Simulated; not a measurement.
Runs of the program on CsI. It takes space group Fm-3m (No. 225, cubic). The conventional cell has a = 7.810 Å, b = 7.810 Å, c = 7.810 Å, α = 90.00°, β = 90.00°, γ = 90.00°. Cs (site symmetry m-3m) has 6 I at 3.91 Å as nearest neighbours. Around I (site symmetry m-3m) lie 6 Cs at 3.91 Å. The cell comes from a database or a generator and needn't be the stable form of this composition.

```csv
task,level,potentials or basis,spin,cell,k mesh,cutoff (eV),smearing,scf algorithm,scf n extra bands,optics k mesh,broadening,basis error allowed,other keys,mesh quality,gap on the mesh (eV),pressure (GPa),moment (μB)
projected density of states,PBEsol,"all-electron LAPW, relativistic spinors","non-collinear, ferromagnetic start, SOC",cell strained at random,4 × 4 × 4,102,gaussian 0.01 eV,density_mixing,32,-,-,0.0005 eV/atom,scf.algorithm = density_mixing; scf.n_extra_bands = 32,not flagged,3.46,-0.6,0.00
density of states,PBEsol+D4,all-electron PAW datasets made for the crystal,"collinear, ferromagnetic start",as given,6 × 6 × 6,300,fermi-dirac 0.1 eV,-,-,-,-,-,-,not flagged,3.79,-0.8,0.00
optical spectrum,revPBE-LDA,"all-electron LAPW, inner shells corrected to Dirac's equation",off,as given,6 × 6 × 6,102,fixed,-,-,9 × 9 × 9,0.15 eV,0.0005 eV/atom,-,not flagged,(a),-,-
band structure,PBE+D3(BJ)+ATM,all-electron PAW datasets made for the crystal,"collinear, ferromagnetic start",as given,6 × 6 × 6,300,fermi-dirac 0.1 eV,-,-,-,-,-,-,not flagged,(b),-0.3,0.00
single point,PBE,"all-electron LAPW, scalar-relativistic",off,as given,3 × 3 × 3,85,fermi-dirac 0.04 eV,-,-,-,-,0.002 eV/atom,-,coarse,3.90,0.2,-
```

Estimate the missing entries.

(a) 4.25; (b) 3.91.

Caveats: some runs use coarse meshes; spin-orbit coupling is left out, which moves the levels of the heavy elements (some runs); the starting moments weren't kept (some runs); the program warned that the printed levels may be off, so bands, gaps and densities of states are rough (some runs); local fields are left out (some runs); spectra need much finer meshes, so this one isn't converged (some runs); independent-particle spectra lack excitons (some runs).

A k mesh can miss the band edges, and rows without SOC leave out spin-orbit coupling on Cs, I.

The runs don't all hold the same shells in valence.

Run times: 5 timed runs behind this (inputs of 2 atoms) took 2.5 s to 3.9 min of wall time each (median 64 s), on one thread of Arm Neoverse V1. Among them: PBE single point, 2.5 s. Launch command: `dft run input.yaml --threads 1 --pin off --max-ram 2560MiB --backend cpu --events-out ev --progress --plain --runs-dir out`. The hosts were shared, so the times are rough. The program was a development build.
